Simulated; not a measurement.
Crystal: TiO.

```
Ti O
1.0
     3.03100    0.00000    0.00000
    -1.51550    2.62492    0.00000
     0.00000    0.00000    3.23770
Ti O
1 1
Direct
  0.63774 0.28889 0.06800
  0.02892 0.04445 0.43200
```

The cell isn't the ideal one: all Ti atoms moved 0.5 Å in one direction.

Program: an electronic-structure code. Alike in all runs: task single point; level HSE06 form with a typed share of exact exchange; potentials or basis built-in PAW; no spin polarisation; cell all Ti atoms moved 0.5 Å in one direction; k mesh 5 × 5 × 4; cutoff (eV) 420; smearing fermi-dirac 0.05 eV; the mesh is coarse, so values aren't converged.

Problem. Order these runs on this cell by their pressure, lowest first.
A. share of exact exchange 0.4
B. share of exact exchange 0.5
C. share of exact exchange 0.05
D. share of exact exchange 0.15
E. share of exact exchange 0.25

Solution. B (-29.4 GPa), A (-27.6 GPa), E (-24.6 GPa), D (-22.5 GPa), C (-20.2 GPa).

Caveats: all runs use coarse meshes; the PAW data sets come from PBE, with cores solved anew for the run's functional, which leaves a small shift of forces and pressure; the thresholds are loose for stress; the pressure on the cell as given is tens of GPa (some runs).

Timing: 5 timed runs behind this (inputs of 2 atoms) took 19 to 25 s of wall time each (median 22 s), on one NVIDIA H100 GPU, with 2 threads of AMD EPYC 7R13 (Zen 3). The hosts were shared with other jobs. The program was a development build.
